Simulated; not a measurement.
**Nb$_{3}$Si (Pm-3m): electronic heat capacity and spin susceptibility from the density of states**

Level of theory: DFT r2SCAN, scalar-relativistic, plane waves, PAW.

Plane waves to 500 eV, a k mesh through Γ of 10×10×10 on the computed 4-atom cell and Gaussian smearing (0.10 eV); no spin polarisation.

Relaxed cell: Pm-3m, a = 4.060 Å, b = 4.060 Å, c = 4.060 Å, α = 90.00°, β = 90.00°, γ = 90.00°, 4 atoms in the primitive cell. Whether it is the stable form of this composition wasn't checked.

The density of states at the Fermi level is 3.003 states/eV in the cell of 4 atoms (1 formula unit; both spins, tetrahedra on a 15×15×15 mesh).

Question: What Sommerfeld coefficient and Pauli susceptibility does this give?

Answer: Per formula unit N(E_F) = 3.003 states/eV. γ = (π²/3) k_B² N(E_F) N_A = 2.357 mJ/(mol K²) per state/eV, so γ = 7.1 mJ/(mol K²), a mole of formula units. χ_P = μ_B² N(E_F) N_A = 3.23×10⁻⁵ emu/mol per state/eV gives 9.7×10⁻⁵ emu/mol. This is the bare band result: a measured γ of the same phase is as a rule larger by a factor 1 + λ from phonons and spin fluctuations, the spin part of χ is larger by the Stoner factor, and a measured χ also holds orbital and core terms. N(E_F) at one energy is sensitive to the mesh where the density of states has sharp peaks.

Cost: 1 run of about 0.85 core-minutes, on Arm Neoverse V1 (shared hosts).